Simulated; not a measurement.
TaC: single point with PBE

Crystal: TaC.

```
Ta C
1.0
     0.00000    2.22300    2.22300
     2.22300    0.00000    2.22300
     2.22300    2.22300    0.00000
Ta C
1 1
Cartesian
  0.0000 0.0000 0.0000
  2.2230 2.2230 2.2230
```

| Property | Result |
| --- | --- |
| Program | unnamed code |
| Task | single point |
| Functional | PBE |
| Potentials or basis | all-electron LAPW, scalar-relativistic |
| Cutoff | 330 eV (chosen from the basis error) |
| Basis error allowed | 0.001 eV/atom |
| k mesh | 10 × 10 × 10 |
| Occupations | gaussian, width 0.015 eV |
| Spin | no spin polarisation |

The pressure is 6.5 GPa and the band gap on the k mesh is none (metal or under the smearing width).

Levels at points of the mesh, in eV from the Fermi level:
```
             k point  band 21  band 22  band 23  band 24  band 25  band 26  band 27  band 28  band 29  band 30
  (0.00, 0.00, 0.00)   -14.77    -1.26    -1.26    -1.26    -0.41    -0.41    -0.41     0.75     0.75     6.69
 (0.00, 0.00, -0.50)   -10.28    -8.69    -5.44    -5.44     2.84     2.84     3.82     5.44    10.11    10.11
(0.00, -0.50, -0.50)   -12.68    -4.55    -4.50    -1.69    -1.69     2.73     4.23     4.23     7.05     8.30
```

Run time: 10 s on 1 thread of Arm Neoverse V1, with other jobs on the host, peak memory 0.32 GiB.

Spin-orbit coupling is left out, which matters for the levels of Ta.
